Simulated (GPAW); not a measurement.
# HfPbO3 in GPAW: the effect of volume scale

The system is HfPbO3.

```
Pb Hf O
1.0
     4.07065    0.00000    0.00000
     0.00000    4.07065    0.00000
     0.00000    0.00000    4.07065
Pb Hf O
1 1 3
Direct
  0.00000 0.00000 0.00000
  0.50000 0.50000 0.50000
  0.50000 0.50000 0.00000
  0.50000 0.00000 0.50000
  0.00000 0.50000 0.50000
```

The cell comes from a database or a generator and needn't be the stable form of this composition.

Alike in all runs:

```yaml
Program: GPAW 26.7.0
Task: dielectric tensor
Functional: PBE
Potentials_or_basis: GPAW PAW data sets (gpaw-data 1.2.1)
Cutoff: 600 eV
Basis: pw
k_mesh: 5 × 5 × 5
Occupations: fermi-dirac, width 0.001 eV
Spin: no spin polarisation
```

**Question.** One run gave: gap on the mesh 3.00 eV; dielectric constant 6.11 mean. Which volume scale did it use?
A. 0.98
B. 0.94
C. 0.96

**Answer.** A.

| volume scale | gap on the mesh (eV) | dielectric constant (mean) |
| --- | --- | --- |
| 0.94 | 3.17 | 6.10 |
| 0.96 | 3.08 | 6.11 |
| 0.98 | 3.00 | 6.11 |

Caveats: the long-wavelength limit can be off by several per cent where d states take part; spin-orbit coupling is left out, which as a rule narrows the gap of such compounds by several tenths of an eV; an odd mesh through Γ misses points on the zone boundary, where band edges often lie.

Timing: 3 timed runs behind this (inputs of 5 atoms) took 3.3 to 4.2 min of wall time each, on one thread of Intel Xeon at 2.5 GHz (Skylake/Cascade Lake). The hosts were shared with other jobs, which can slow a run.
